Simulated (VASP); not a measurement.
Results of a calculation; reference values are marked as such.
# Band structure: plain input against converged settings

Plain means here: the program's defaults. The error is the difference from a run with the tightest settings of the same material.

| Material | Functional | Tolerance | Band energies at the path's corners: error (eV) | Smallest gap over path and mesh: error (eV) | Worst error over its tolerance |
|---|---|---|---|---|---|
| HfO₂ (P4_2/nmc) | PBE | band energies at the path's corners within 0.1 eV; smallest gap over path and mesh within 0.05 eV | 0.01 | 0.001 | 0.1 |
| CaSe (Fm-3m) | SCAN | band energies at the path's corners within 0.02 eV; smallest gap over path and mesh within 0.01 eV | 0.012 | 0.003 | 0.58 |
| GaAs (F-43m) | r2SCAN | band energies at the path's corners within 0.02 eV; smallest gap over path and mesh within 0.01 eV | 0.030 | 0.004 | 1.5 |
| NaI (Fm-3m) | r2SCAN | band energies at the path's corners within 0.02 eV; smallest gap over path and mesh within 0.01 eV | 0.010 | 0.008 | 0.78 |
| CdSe (P6_3mc) | PBE | band energies at the path's corners within 0.02 eV; smallest gap over path and mesh within 0.01 eV | 0.017 | 0.015 | 1.5 |
| BeTe (F-43m) | TB-mBJ | band energies at the path's corners within 0.02 eV; smallest gap over path and mesh within 0.01 eV | 0.035 | 0.035 | 3.5 |
| CsPbCl₃ (Pm-3m) | RPBE | band energies at the path's corners within 0.02 eV; smallest gap over path and mesh within 0.01 eV | 0.018 | 0.016 | 1.6 |
| CdSe (F-43m) | RPBE | band energies at the path's corners within 0.006 eV; smallest gap over path and mesh within 0.003 eV | 0.0214 | 0.0190 | 6.3 |
| ZrS₂ (P-3m1) | LDA | band energies at the path's corners within 0.02 eV; smallest gap over path and mesh within 0.01 eV | 0.039 | 0.025 | 2.5 |
| MgS (Fm-3m) | r2SCAN | band energies at the path's corners within 0.02 eV; smallest gap over path and mesh within 0.01 eV | 0.020 | 0.004 | 1 |

6 of the 10 plain inputs miss the tolerance; the largest miss is CdSe (F-43m), at 6.3 times it.

Wall times: LDA relaxation (3 atoms), 12 min; TB-mBJ relaxation (2 atoms), 26 min; PBE relaxation (2 runs, 4 to 6 atoms), 28 to 29 min each; RPBE relaxation (2 runs, 2 to 5 atoms), 21 to 37 min each; SCAN relaxation (2 atoms), 53 min; r2SCAN relaxation (3 runs, 2 atoms), 29 to 73 min each. They ran on one MPI rank of various AMD EPYC and Intel Xeon processors. Launch command: `mpirun -np 1 vasp_std > vasp.out`. This isn't a like-for-like benchmark. The hosts were shared with other jobs.
